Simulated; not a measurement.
**Ir2P: enthalpy against pressure**

Ir2P, Fm-3m, a = 5.586 Å. The structure is a COD entry; whether it is the stable form wasn't checked. The program: PBE, PAW, 420 eV, Γ-centred 14×14×14 mesh on 3 atoms, Gaussian smearing 0.10 eV; no spin polarisation. Cell and atoms are relaxed at each pressure, and no other structure is tried, so the rows at high pressure may lie past a change of phase. y is the enthalpy over the state at zero pressure; there V0 = 14.525 Å³/atom. The pressures are the targets, met within 0.04 GPa.

| P (GPa) | y (eV/atom) |
| --- | --- |
| -1.0 | -0.0908 |
| 0.0 | 0.0000 |
| 1.0 | 0.0905 |
| 4.0 | 0.3601 |
| 12.0 | 1.0661 |
| 25.0 | ? |
| 50.0 | 4.2212 |
| 90.0 | 7.2906 |

Question: Fit y = c1 P + c2 P² + c3 P³ to the other rows, say what c1 and c2 mean, and predict the missing value.

Answer: Least squares on the rows shown. y = 0.090498 P − 0.00014153 P² + 4.0077×10⁻⁷ P³. Since dH/dP = V, c1 is V0: 0.090498 eV/GPa × 160.2 = 14.498 Å³ against 14.525; c2 = −V0/(2B0) gives B0 = 320 GPa, where a Birch–Murnaghan fit to the volumes of the same runs (not shown) gives 277 GPa: a cubic over this range folds the higher terms into c2. At P = 25.0 the fit asked for gives 2.1803 eV/atom. The run gave 2.1786 eV/atom, so the fit is 0.0017 eV/atom too high, 0.023 % of the span of the series, against an rms of 0.0002 eV/atom on the fitted rows. With a term in P⁴ added, a fit to the same known rows predicts 2.1783 eV/atom, so most of the miss is curvature that the known rows already hold.

Spin–orbit coupling is left out, which can shift energies with elements as heavy as these.

Run times: 8 of the runs behind this (inputs of 3 atoms) needed 9.8 to 27 s of wall time each (median 24 s), on 1 to 2 threads of Arm Neoverse V2 (where recorded). Of these: PBE cell relaxation, 9.8 s on 2 threads. Launch command of the longest: `dft run input.yaml --threads 1 --pin off --max-ram 1331MiB --backend cpu --events-out ev --progress --plain --runs-dir out`. Some hosts were shared, so the times are rough. The program was a development build.
